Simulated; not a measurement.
# TiNb under changes of volume

One of the cells (17.673 Å³/atom); the others are scaled copies at fixed shape and fractional positions:

```xyz
2
Lattice="1.6410 -2.3180 0.0000 1.6410 2.3180 0.0000 0.0000 0.0000 4.6459" Properties=species:S:1:pos:R:3 pbc="T T T"
Nb    0.0000    0.0000    0.0000
Ti    1.6410    0.0000    2.3230
```

The cell comes from a database or a generator and needn't be the stable form of this composition.

* Program: an electronic-structure code
* Functional: PBE0
* Potentials or basis: built-in PAW
* Cutoff: 420 eV (not typed: the program's choice for these potentials)
* k mesh: 6 × 6 × 4
* Occupations: fermi-dirac, width 0.05 eV
* Spin: no spin polarisation

```tsv
volume (Å³/atom)	energy over the lowest point (meV/atom)	pressure (GPa)
16.612	?	?
16.966	4.99	4.0
17.319	0.00	0.6
17.673	2.16	-2.5
18.026	5.03	-4.9
18.380	18.85	-7.5
18.733	38.10	-9.9
```

**Question.** What does the run at 16.612 Å³/atom give?

**Answer.** Energy over the lowest point 22.87 meV/atom; pressure 6.2 GPa.

The energies don't lie on one smooth curve, so no fit is given. The run at 16.966 Å³/atom lies farthest off, from a change of basis, grid or state.

Energies are extrapolated to zero smearing.

Caveats: all runs use coarse meshes; the PAW data sets come from PBE, with cores solved anew for the run's functional, which leaves a small shift of forces and pressure; the thresholds are loose for stress.

Run times: 7 timed runs behind this (PBE0 single point; inputs of 2 atoms) took 24 to 66 s of wall time each (median 32 s), on one NVIDIA H100 GPU, with 2 threads of AMD EPYC 7R13 (Zen 3). The hosts were shared, and the program was a development build.
